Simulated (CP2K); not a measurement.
# MnPd under changes of volume

One of the cells (15.042 Å³/atom); the others are scaled copies at fixed shape and fractional positions:

```
Pd Mn
1.0
     3.11013    0.00000    0.00000
     0.00000    3.11013    0.00000
     0.00000    0.00000    3.11013
Pd Mn
1 1
Direct
  0.50000 0.50000 0.50000
  0.00000 0.00000 0.00000
```

The cell comes from a database or a generator and needn't be the stable form of this composition.

* Program: CP2K 2026.2
* Functional: LDA
* Potentials or basis: GTH_POTENTIALS Pd GTH-PADE-q18, Mn GTH-PADE-q15; TZVP-MOLOPT-SR-GTH basis
* Density cutoff: 6803 eV
* k mesh: 9 × 9 × 9
* Occupations: fermi-dirac, width 0.05 eV
* Spin: collinear spin, ferromagnetic start
* Starting moments: [0.0, 4.0] μB

```tsv
volume (Å³/atom)	energy over the lowest point (meV/atom)	pressure (GPa)	moment (μB per cell)
14.139	0.00	-10.8	4.32
14.440	23.92	-14.3	4.35
14.741	53.82	-17.2	4.39
15.042	?	?	?
15.343	127.58	-21.7	4.47
15.644	169.96	-23.4	4.51
15.944	215.19	-24.8	4.54
```

Q: What does the run at 15.042 Å³/atom give?

A: Energy over the lowest point 88.64 meV/atom; pressure -19.7 GPa; moment 4.43 μB per cell.

Worked out: A Birch-Murnaghan fit of order 3 (a polynomial in V^(-2/3)) to the other rows has no minimum within the range. It gives 88.59 meV/atom at 15.042 Å³/atom, against the run's 88.64, and -dE/dV = -19.7 GPa, against -19.7. A straight line through the other rows of the moment, of slope 0.126 μB per Å³/atom, gives 4.43 μB, against the run's 4.43.

Energies are extrapolated to zero smearing.

Caveats: the basis of atomic orbitals isn't converged, which shifts pressures, moduli and gaps.

Timing: 7 timed runs behind this (LDA single point; inputs of 2 atoms) took 70 s to 2.4 min of wall time each (median 98 s), on one thread of Intel Xeon 6975P-C (Granite Rapids). Launch command: `OMP_NUM_THREADS=1 cp2k.psmp -i mnpd_eos.inp -o mnpd_eos.out`. The hosts were shared, so the times are rough.
